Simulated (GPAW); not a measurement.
# HgTe (Coloradoite) (F-43m) in GPAW: a series of runs, part 2 of 2

GPAW 26.7.0. The steps go on from the part before.

## 4. Band structure, LDA

Contents of run.py:

```python
import spglib
from ase import Atoms
from ase.dft.bandgap import bandgap
from ase.io import read, write
from ase.units import GPa
from gpaw import GPAW, PW, setup_paths

setup_paths.insert(0, '.')

atoms = read('HgTe.cif')
cell, positions, numbers = spglib.find_primitive(
    (atoms.cell[:], atoms.get_scaled_positions(), atoms.numbers), symprec=1e-4)
atoms = Atoms(numbers, cell=cell, scaled_positions=positions, pbc=True)

calc = GPAW(mode=PW(600),
            xc='LDA',
            kpts={'size': (6, 6, 6), 'gamma': True},
            occupations={'name': 'fermi-dirac', 'width': 0.05},
            setups={'Hg': 'jth', 'Te': 'jth'},
            nbands=-9,
            convergence={'density': 1e-05, 'energy': 1e-05},
            maxiter=150,
            txt='gpaw.txt')
atoms.calc = calc
energy = atoms.get_potential_energy()
forces = atoms.get_forces()
stress = atoms.get_stress()
calc.write('gs.gpw')
write('result.traj', atoms)
print(f'Energy: {energy:.6f} eV')
print('Forces (eV/A):')
print(forces.round(4))
print('Stress (GPa):', (stress / GPa).round(3))
print('Fermi level:', round(calc.get_fermi_level(), 4), 'eV')
print(f'Gap: {bandgap(calc)[0]:.4f} eV, direct: {bandgap(calc, direct=True)[0]:.4f} eV')

path = atoms.cell.bandpath('GXWKGLUWLK,UX', npoints=100, eps=1e-4)
bs_calc = calc.fixed_density(kpts=path, symmetry='off', nbands=-21,
                             convergence={'bands': 'CBM+6.0', 'eigenstates': 1e-6}, txt='bands.txt')
bs = bs_calc.band_structure()
bs.write('bs.json')
print(f'Gap on the path: {bandgap(bs_calc)[0]:.4f} eV')
```

Contents of HgTe.cif:

```cif
data_HgTe
_cell_length_a 6.42900000
_cell_length_b 6.42900000
_cell_length_c 6.42900000
_cell_angle_alpha 90.00000000
_cell_angle_beta 90.00000000
_cell_angle_gamma 90.00000000
_space_group_name_H-M_alt 'F-43m'
_space_group_name_Hall 'F -4 2 3'
_space_group_IT_number 216
loop_
_space_group_symop_operation_xyz
'x,y,z'
'y,-x,-z'
'-x,-y,z'
'-y,x,-z'
'x,-y,-z'
'y,x,z'
'-x,y,-z'
'-y,-x,z'
'z,x,y'
'-z,y,-x'
'z,-x,-y'
'-z,-y,x'
'-z,x,-y'
'z,y,x'
'-z,-x,y'
'z,-y,-x'
'y,z,x'
'-x,-z,y'
'-y,z,-x'
'x,-z,-y'
'-y,-z,x'
'x,z,y'
'y,-z,-x'
'-x,z,-y'
'x,y+1/2,z+1/2'
'y,-x+1/2,-z+1/2'
'-x,-y+1/2,z+1/2'
'-y,x+1/2,-z+1/2'
'x,-y+1/2,-z+1/2'
'y,x+1/2,z+1/2'
'-x,y+1/2,-z+1/2'
'-y,-x+1/2,z+1/2'
'z,x+1/2,y+1/2'
'-z,y+1/2,-x+1/2'
'z,-x+1/2,-y+1/2'
'-z,-y+1/2,x+1/2'
'-z,x+1/2,-y+1/2'
'z,y+1/2,x+1/2'
'-z,-x+1/2,y+1/2'
'z,-y+1/2,-x+1/2'
'y,z+1/2,x+1/2'
'-x,-z+1/2,y+1/2'
'-y,z+1/2,-x+1/2'
'x,-z+1/2,-y+1/2'
'-y,-z+1/2,x+1/2'
'x,z+1/2,y+1/2'
'y,-z+1/2,-x+1/2'
'-x,z+1/2,-y+1/2'
'x+1/2,y,z+1/2'
'y+1/2,-x,-z+1/2'
'-x+1/2,-y,z+1/2'
'-y+1/2,x,-z+1/2'
'x+1/2,-y,-z+1/2'
'y+1/2,x,z+1/2'
'-x+1/2,y,-z+1/2'
'-y+1/2,-x,z+1/2'
'z+1/2,x,y+1/2'
'-z+1/2,y,-x+1/2'
'z+1/2,-x,-y+1/2'
'-z+1/2,-y,x+1/2'
'-z+1/2,x,-y+1/2'
'z+1/2,y,x+1/2'
'-z+1/2,-x,y+1/2'
'z+1/2,-y,-x+1/2'
'y+1/2,z,x+1/2'
'-x+1/2,-z,y+1/2'
'-y+1/2,z,-x+1/2'
'x+1/2,-z,-y+1/2'
'-y+1/2,-z,x+1/2'
'x+1/2,z,y+1/2'
'y+1/2,-z,-x+1/2'
'-x+1/2,z,-y+1/2'
'x+1/2,y+1/2,z'
'y+1/2,-x+1/2,-z'
'-x+1/2,-y+1/2,z'
'-y+1/2,x+1/2,-z'
'x+1/2,-y+1/2,-z'
'y+1/2,x+1/2,z'
'-x+1/2,y+1/2,-z'
'-y+1/2,-x+1/2,z'
'z+1/2,x+1/2,y'
'-z+1/2,y+1/2,-x'
'z+1/2,-x+1/2,-y'
'-z+1/2,-y+1/2,x'
'-z+1/2,x+1/2,-y'
'z+1/2,y+1/2,x'
'-z+1/2,-x+1/2,y'
'z+1/2,-y+1/2,-x'
'y+1/2,z+1/2,x'
'-x+1/2,-z+1/2,y'
'-y+1/2,z+1/2,-x'
'x+1/2,-z+1/2,-y'
'-y+1/2,-z+1/2,x'
'x+1/2,z+1/2,y'
'y+1/2,-z+1/2,-x'
'-x+1/2,z+1/2,-y'
loop_
_atom_site_label
_atom_site_type_symbol
_atom_site_symmetry_multiplicity
_atom_site_Wyckoff_symbol
_atom_site_fract_x
_atom_site_fract_y
_atom_site_fract_z
_atom_site_occupancy
Hg1 Hg 4 a 0.0000000000 0.0000000000 0.0000000000 1
Te1 Te 4 c 0.2500000000 0.2500000000 0.2500000000 1
```

Potentials or basis: JTH PAW 2.0, LDA, pw.

Launch:

```
> OMP_NUM_THREADS=1 python run.py
```

It converged, with:

| Property | Result |
| --- | --- |
| Free energy | -4.6421 eV |
| Pressure | 0.5 GPa |
| Band gap along the path | none (metal or under the smearing width) |

Levels at the corners of the path, in eV from the Fermi level:
| point | band 7 | band 8 | band 9 | band 10 | band 11 | band 12 |
| --- | --- | --- | --- | --- | --- | --- |
| Γ | -0.91 | -0.04 | -0.04 | -0.04 | 4.14 | 4.14 |
| X | -5.63 | -2.39 | -2.39 | 1.76 | 2.26 | 8.08 |
| W | -5.73 | -2.83 | -2.68 | 3.07 | 4.48 | 5.20 |
| K | -5.66 | -3.07 | -1.99 | 2.11 | 3.89 | 6.96 |
| Γ | -0.91 | -0.04 | -0.04 | -0.04 | 4.14 | 4.14 |
| L | -5.70 | -1.06 | -1.06 | 0.53 | 4.97 | 4.97 |
| U | -5.66 | -3.07 | -1.99 | 2.11 | 3.89 | 6.96 |
| W | -5.73 | -2.83 | -2.68 | 3.07 | 4.48 | 5.20 |
| L | -5.70 | -1.06 | -1.06 | 0.53 | 4.97 | 4.97 |
| K | -5.66 | -3.07 | -1.99 | 2.11 | 3.89 | 6.96 |
| U | -5.66 | -3.07 | -1.99 | 2.11 | 3.89 | 6.96 |
| X | -5.63 | -2.39 | -2.39 | 1.76 | 2.26 | 8.08 |

Caveat: the program truncates these outside data sets; spin-orbit coupling is left out, which moves the levels of the heavy elements.

## 5. Equation of state, PBE+D4

Contents of run.py:

```python
import spglib
from ase import Atoms
from ase.calculators.mixing import SumCalculator
from ase.eos import EquationOfState
from ase.io import Trajectory, read
from ase.units import GPa
from dftd4.ase import DFTD4
from gpaw import GPAW, PW

atoms = read('HgTe.cif')
cell, positions, numbers = spglib.find_primitive(
    (atoms.cell[:], atoms.get_scaled_positions(), atoms.numbers), symprec=1e-4)
atoms = Atoms(numbers, cell=cell, scaled_positions=positions, pbc=True)

traj = Trajectory('eos.traj', 'w')
volumes, energies = [], []
for x in [0.94, 0.96, 0.98, 1.0, 1.02, 1.04, 1.06]:
    a = atoms.copy()
    a.set_cell(atoms.cell * x**(1 / 3), scale_atoms=True)
    calc = GPAW(mode=PW(600),
                xc='PBE',
                kpts={'size': (6, 6, 6), 'gamma': True},
                occupations={'name': 'fermi-dirac', 'width': 0.05},
                nbands=18,
                convergence={'density': 1e-05, 'energy': 1e-05},
                maxiter=150,
                txt=f'eos-{x:.2f}.txt')
    a.calc = SumCalculator([calc, DFTD4(method='pbe')])
    energies.append(a.get_potential_energy())
    volumes.append(a.get_volume())
    p = -a.get_stress()[:3].mean() / GPa
    calc.write(f'eos-{x:.2f}.gpw')
    traj.write(a)
    print(f'{x:.2f} {volumes[-1]:10.4f} A^3 {energies[-1]:14.6f} eV {p:9.3f} GPa', flush=True)

v0, e0, B = EquationOfState(volumes, energies, eos='birchmurnaghan').fit()
print(f'V0 = {v0:.4f} A^3, E0 = {e0:.6f} eV, B0 = {B / GPa:.2f} GPa')
```

HgTe.cif is that of step 4.

Potentials or basis: GPAW PAW data sets (gpaw-data 1.2.1), pw.

Launch:

```
> OMP_NUM_THREADS=1 python run.py
```

It converged, with:

| Property | Result |
| --- | --- |
| Equilibrium volume | 35.03 Å³/atom |
| Bulk modulus | 40 GPa |
| Pressure derivative of the bulk modulus | 5.2 |

Energy against volume, from the lowest point:
```
volume (Å³/atom)  energy (meV/atom)
          31.223              65.85
          31.887              42.95
          32.551              25.58
          33.215              13.11
          33.880               5.01
          34.544               0.76
          35.208               0.00
```

Spin-orbit coupling is left out, which matters for the levels of Hg, Te.

## 6. The runs side by side

```csv
task,level,potentials or basis,spin,band path,band points,spin axis theta (degrees),spin axis phi (degrees),data set,pressure (GPa)
equation of state,r2SCAN+D3(BJ),"GPAW PAW data sets (gpaw-data 1.2.1), pw",off,-,-,-,-,-,-
band structure,TASK,"GPAW PAW data sets (gpaw-data 1.2.1), pw","SOC, no magnetisation","GXWKGLUWLK,UX",80,0,0,-,7.6
band structure,LDA,"JTH PAW 2.0, LDA, pw",off,"GXWKGLUWLK,UX",100,-,-,"Hg jth, Te jth",0.5
equation of state,PBE+D4,"GPAW PAW data sets (gpaw-data 1.2.1), pw",off,-,-,-,-,-,-
```

Alike in all rows: cell as given; k mesh 6 × 6 × 6; cutoff (eV) 600; smearing fermi-dirac 0.05 eV.

Caveats: the PAW data sets were made with another functional, which shifts forces and pressure a little (some runs); spin-orbit coupling was added after a scalar SCF, so levels and gaps hold it while energy, forces, pressure and moments don't (some runs); this program's spin-orbit splittings come out too wide for heavy elements (some runs); the program truncates these outside data sets (some runs); spin-orbit coupling is left out, which moves the levels of the heavy elements (some runs).

Absolute energies hang on the potentials; compare differences alone.

## 7. How close it comes

Step 5. Measured bulk modulus of HgTe: 43 GPa (a printed reference work, monograph). This calculation gives 40 GPa (-6.5 %). The fit is for a static lattice scaled at fixed shape and fixed fractional positions.
